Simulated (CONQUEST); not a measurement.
# SiC (Moissanite 3C) under changes of volume

One of the cells (10.346 Å³/atom); the others are scaled copies at fixed shape and fractional positions:

```
CELL_PARAMETERS angstrom
3.08157 0.00000 0.00000
0.00000 3.08157 0.00000
0.00000 0.00000 4.35800
ATOMIC_POSITIONS crystal
Si 0.00000 0.00000 0.00000
Si 0.50000 0.50000 0.50000
C 0.00000 0.50000 0.25000
C 0.50000 0.00000 0.75000
```

* Program: CONQUEST 1.3
* Functional: PBE
* Potentials or basis: PseudoDojo NC PBE, SZ, grid of 32 × 32 × 48 points
* k mesh: 9 × 9 × 6
* Occupations: fermi-dirac, width 0.05 eV
* Spin: no spin polarisation

| volume (Å³/atom) | energy over the lowest point (meV/atom) | pressure (GPa) | gap on the mesh (eV) |
| --- | --- | --- | --- |
| 9.725 | ? | ? | ? |
| 9.932 | 159.32 | 39.1 | 4.03 |
| 10.139 | 113.12 | 32.6 | 4.01 |
| 10.346 | 75.01 | 26.7 | 3.98 |
| 10.553 | 43.99 | 21.5 | 3.94 |
| 10.760 | 18.98 | 17.0 | 3.91 |
| 10.967 | 0.00 | 12.4 | 3.88 |

Q: What does the run at 9.725 Å³/atom give?

A: Energy over the lowest point 214.29 meV/atom; pressure 46.0 GPa; gap on the mesh 4.06 eV.

Worked out: A Birch-Murnaghan fit of order 3 (a polynomial in V^(-2/3)) to the other rows has no minimum within the range. It gives 214.30 meV/atom at 9.725 Å³/atom, against the run's 214.29, and -dE/dV = 46.3 GPa, against 46.0. A straight line through the other rows of the gap, of slope -1.57 eV per unit of ln V, extrapolates to 4.07 eV, against the run's 4.06.

Energies are extrapolated to zero smearing.

Caveats: the atomic basis is small; an odd mesh through Γ misses points on the zone boundary, where band edges often lie; the basis of atomic orbitals isn't converged, which shifts pressures, moduli and gaps; the run breaks the cell's symmetry a little (some runs).

Run times: 7 timed runs behind this (PBE equation of state) took 14 to 19 s of wall time each (median 16 s), on one thread of Intel Xeon Platinum 8375C (Ice Lake). Launch command: `Conquest`. The hosts were shared with other jobs.
